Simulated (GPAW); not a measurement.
Runs of GPAW 26.7.0 on SiC (Moissanite). Symmetry: P6_3mc, No. 186, hexagonal system. The conventional cell has a = 3.076 Å, b = 3.076 Å, c = 5.048 Å, α = 90.00°, β = 90.00°, γ = 120.00°. Around Si (site symmetry 3m) lie 4 C at 1.87 to 1.94 Å. Around C (site symmetry 3m) lie 4 Si at 1.87 to 1.94 Å. 

| task | level | potentials or basis | cell | k mesh | maxiter | band path | band points | k mesh for the Wannier functions | wannier start | other keys | mesh quality | gap on the mesh (eV) | pressure (GPa) | largest force (eV/Å) |
| --- | --- | --- | --- | --- | --- | --- | --- | --- | --- | --- | --- | --- | --- | --- |
| band structure | PBE | GPAW PAW data sets (gpaw-data 1.2.1), pw | as given | 7 × 7 × 4 | 150 | GMKGALHA,LM,KH | 100 | - | - | - | not flagged | - | 5.0 | 0.77 |
| single point | PBE | GPAW PAW data sets (gpaw-data 1.2.1), pw | as given | 16 × 16 × 8 | 75 | - | - | - | - | several, not listed | not flagged | 2.38 | 5.0 | 0.77 |
| band structure | r2SCAN | GPAW PAW data sets (gpaw-data 1.2.1), pw | as given | 7 × 7 × 4 | 150 | GMKGALHA,LM,KH | 80 | - | - | - | not flagged | - | (a) | 0.77 |
| Wannier functions | SOGGA | PAW data sets generated in the run's folder for this functional, pw | as given | 10 × 10 × 5 | 150 | - | - | 5 × 5 × 5 | random | - | not flagged | 2.32 | 1.2 | 0.76 |
| relaxation of cell and atoms | BP86+D4 | PAW data sets generated in the run's folder for this functional, pw | relaxed | 7 × 7 × 4 | 150 | - | - | - | - | - | not flagged | 2.66 | 0.0 | 0.01 |
| single point | PBE | GPAW PAW data sets (gpaw-data 1.2.1), pw | as given | 5 × 5 × 3 | 60 | - | - | - | - | several, not listed | coarse | 2.79 | 5.0 | 0.76 |
| electron localisation function | SOGGA | PAW data sets generated in the run's folder for this functional, pw | as given | 10 × 10 × 5 | 150 | - | - | - | - | - | not flagged | 2.32 | 1.2 | 0.76 |
| band structure | optB88-vdW | GPAW PAW data sets (gpaw-data 1.2.1), pw | as given | 7 × 7 × 4 | 150 | GMKGALHA,LM,KH | 60 | - | - | - | not flagged | - | - | (b) |

Alike in all rows: no spin polarisation; cutoff (eV) 800; smearing fermi-dirac 0.05 eV.

**Question.** Fill in the values left out.

**Answer.** (a) 1.3; (b) 0.78.

Caveats: some runs use coarse meshes; an odd mesh through Γ misses points on the zone boundary, where band edges often lie (some runs); the PAW data sets were made with another functional, which shifts forces and pressure a little (some runs); the real-space grid changes only in steps as the cell moves (some runs).

Time and hardware: 8 timed runs behind this (inputs of 4 atoms) took 9 s to 5 min of wall time each (median 93 s), on one thread of Arm Neoverse V2 or Intel Xeon Platinum 8259CL (Skylake/Cascade Lake). Of these: optB88-vdW band structure, 41 s; PBE band structure, 61 s; PBE single point (2 runs), 9 s to 2.1 min each; BP86+D4 cell relaxation, 2.2 min; r2SCAN band structure, 2.6 min. Each time covers all that its run computed. The hosts were shared with other jobs, which can slow a run.
